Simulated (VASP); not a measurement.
# Settings for GaP: self-consistent run

GaP, Imm2 (no. 44), 2 atoms in the cell. PBE, spin-orbit coupling; PAW potentials Ga_d, P (PBE set). VASP 6.6.1. The cell is changed on purpose: last atom moved by 0.08 Å along z, cell strained by +1.5% along z.

Wanted: energy within 2 meV/atom; forces within 0.01 eV/Å.

What the run is for: forces.

POSCAR:
```
GaP
1.0
    0.0000000000      2.7252500000      2.7661287500
    2.7252500000      0.0000000000      2.7661287500
    2.7252500000      2.7252500000      0.0000000000
Ga P
1 1
Direct
    0.0000000000      0.0000000000      0.0000000000
    0.7646775500      0.7646775500      0.7353224500
```

The series start from Plane-wave cutoff (eV): 370; k-point mesh: 7 × 7 × 7; Precision mode (PREC): Accurate; Bands in all (NBANDS): 38; Delay and inner steps: defaults. Each series keeps the choices made before it, and each single choice may use up half of a tolerance.

## Plane-wave cutoff (eV)

| Plane-wave cutoff (eV) | Energy less reference (meV/atom) | Forces, largest deviation (eV/Å) | SCF iterations | Time (s) |
|---|---|---|---|---|
| 280 | 3.1 | 0.001 | 13 | 64 |
| 330 | -0.1 | 0.000 | 13 | 68 |
| 370 | 0.6 | 0.000 | 13 | 74 |
| 430 | 0.5 | 0.000 | 13 | 133 |
| 510 | 0.0 | 0.000 | 13 | 168 |
| 640 (reference) | 0.0 | 0.000 | 13 | 168 |

## k-point mesh

| k-point mesh | Energy less reference (meV/atom) | Forces, largest deviation (eV/Å) | SCF iterations | Time (s) |
|---|---|---|---|---|
| 2 × 2 × 2 | 1105.0 | 0.057 | 13 | 9.1 |
| 3 × 3 × 3 | 249.2 | 0.022 | 13 | 13 |
| 4 × 4 × 4 | 70.6 | 0.008 | 13 | 20 |
| 5 × 5 × 5 | 22.7 | 0.003 | 13 | 30 |
| 6 × 6 × 6 | 8.0 | 0.001 | 13 | 49 |
| 7 × 7 × 7 | 3.0 | 0.001 | 13 | 68 |
| 9 × 9 × 9 | 0.4 | 0.000 | 13 | 130 |
| 11 × 11 × 11 (reference) | 0.0 | 0.000 | 13 | 226 |

## Precision mode (PREC)

| Precision mode (PREC) | Energy less reference (meV/atom) | Forces, largest deviation (eV/Å) | SCF iterations | Time (s) |
|---|---|---|---|---|
| SingleN | -8.1 | 0.012 | 13 | 96 |
| Normal | 0.0 | 0.000 | 13 | 98 |
| Accurate (reference) | 0.0 | 0.000 | 13 | 130 |

## Bands in all (NBANDS)

| Bands in all (NBANDS) | Energy less reference (meV/atom) | Forces, largest deviation (eV/Å) | SCF iterations | Time (s) |
|---|---|---|---|---|
| 20 | 0.0 | 0.000 | 13 | 53 |
| 22 | 0.0 | 0.000 | 13 | 59 |
| 26 | 0.0 | 0.000 | 13 | 67 |
| 30 | 0.0 | 0.000 | 13 | 79 |
| 38 | 0.0 | 0.000 | 13 | 98 |
| 58 (reference) | 0.0 | 0.000 | 13 | 142 |

## Delay and inner steps

| Delay and inner steps | Energy less reference (meV/atom) | Forces, largest deviation (eV/Å) | SCF iterations | Time (s) |
|---|---|---|---|---|
| defaults | 0.0 | 0.000 | 13 | 53 |
| NELMDL=-2 | 0.0 | 0.000 | 13 | 56 |
| NELMDL=-8 | 0.0 | 0.000 | 16 | 60 |
| NELMDL=-12 | 0.0 | 0.000 | 20 | 67 |
| NRMM=2 | 0.0 | 0.000 | 17 | 56 |
| NRMM=6 | 0.0 | 0.000 | 13 | 50 |
| WEIMIN=0.001 | 0.0 | 0.000 | 13 | 53 |

## Question

The rows run from the loosest to the tightest (no order: delay and inner steps). For each series: choose the loosest value from which every tighter one stays within half of the tolerance; where there is no order, keep the first row unless others stay within half of the tolerance and take at least 30 % less time, and then take the fastest.

## Answer

- Plane-wave cutoff (eV): 330
- k-point mesh: 9 × 9 × 9
- Precision mode (PREC): Normal
- Bands in all (NBANDS): 20
- Delay and inner steps: defaults

## All choices together

| Input | Energy less reference (meV/atom) | Forces, largest deviation (eV/Å) |
|---|---|---|
| the program's defaults (naive) | 74.1 | 0.014 |
| chosen settings | 0.4 | 0.000 |
| reference settings throughout | 0.0 | 0.000 |

The tolerance is met.

Values of the reference run: Forces: 0, 0, 0.7808, 0, 0, -0.7808 eV/Å.

## The input

INCAR:
```
SYSTEM = GaP
ALGO = Normal ; EDIFF = 1E-6
EFERMI = MIDGAP ; ENCUT = 330
GGA = PE ; GGA_COMPAT = .False.
ISIF = 2 ; ISMEAR = 0
KPAR = 2 ; LASPH = .True.
LCHARG = .False. ; LORBIT = 11
LREAL = .False. ; LSORBIT = .True.
LWAVE = .False. ; MAGMOM = 0 0 0 0 0 0
NBANDS = 20 ; NELM = 200
PREC = Normal ; SIGMA = 0.03
```

KPOINTS:
```
Automatic mesh
0
Gamma
  9 9 9
  0 0 0
```

Commands:
```
cat potpaw_PBE.64/Ga_d/POTCAR potpaw_PBE.64/P/POTCAR > POTCAR
mpirun -np 2 vasp_ncl > vasp.out
```

The chosen input took VASP 6.6.1 53 s on 2 cores (Intel Xeon Platinum 8259CL @ 2.50GHz (Skylake/Cascade Lake)), a shared host.

## An input that fails: damping step far too long

The electronic loop stops at its limit of 79 steps.

Changes against the starting input:
```
- ALGO = Normal
- NELM = 200
+ ALGO = Damped
+ NELM = 79
+ TIME = 2.0
```
